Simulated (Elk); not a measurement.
## BaTe under changes of volume

One of the cells (39.652 Å³/atom); the others are scaled copies at fixed shape and fractional positions:

```xyz
2
Lattice="0.0000 3.4100 3.4100 3.4100 0.0000 3.4100 3.4100 3.4100 0.0000" Properties=species:S:1:pos:R:3 pbc="T T T"
Ba    0.0000    0.0000    0.0000
Te    3.4100    3.4100    3.4100
```

* Program: Elk 11.2.3 (patched build)
* Functional: LDA
* Potentials or basis: APW+lo converged
* rgkmax: 10
* k mesh: 7 × 7 × 7
* Occupations: fermi-dirac, width 0.05 eV
* Spin: no spin polarisation

```tsv
volume (Å³/atom)	energy over the lowest point (meV/atom)	gap on the mesh (eV)
37.273	32.41	1.21
38.066	?	?
38.859	7.68	1.32
39.652	1.92	1.36
40.445	0.00	1.41
41.238	1.54	1.45
42.031	6.10	1.49
```

Question: What does the run at 38.066 Å³/atom give?

Answer: Energy over the lowest point 17.69 meV/atom; gap on the mesh 1.27 eV.

Worked out: A Birch-Murnaghan fit of order 3 (a polynomial in V^(-2/3)) to the other rows has its minimum at 40.48 Å³/atom with B0 = V·E''(V) = 35 GPa and B' = 4.5. It gives 17.67 meV/atom at 38.066 Å³/atom, against the run's 17.69. A straight line through the other rows of the gap, of slope 2.32 eV per unit of ln V, gives 1.26 eV, against the run's 1.27.

Energies are extrapolated to zero smearing.

Caveats: spin-orbit coupling is left out, which moves the levels of the heavy elements; an odd mesh through Γ misses points on the zone boundary, where band edges often lie; some core charge leaks from the spheres.

Run times: 7 timed runs behind this (LDA equation of state; inputs of 2 atoms) took 35 to 41 s of wall time each (median 39 s), on 2 threads of Arm Neoverse V2. Launch command: `OMP_NUM_THREADS=2 elk`. The hosts were shared, so the times are rough.
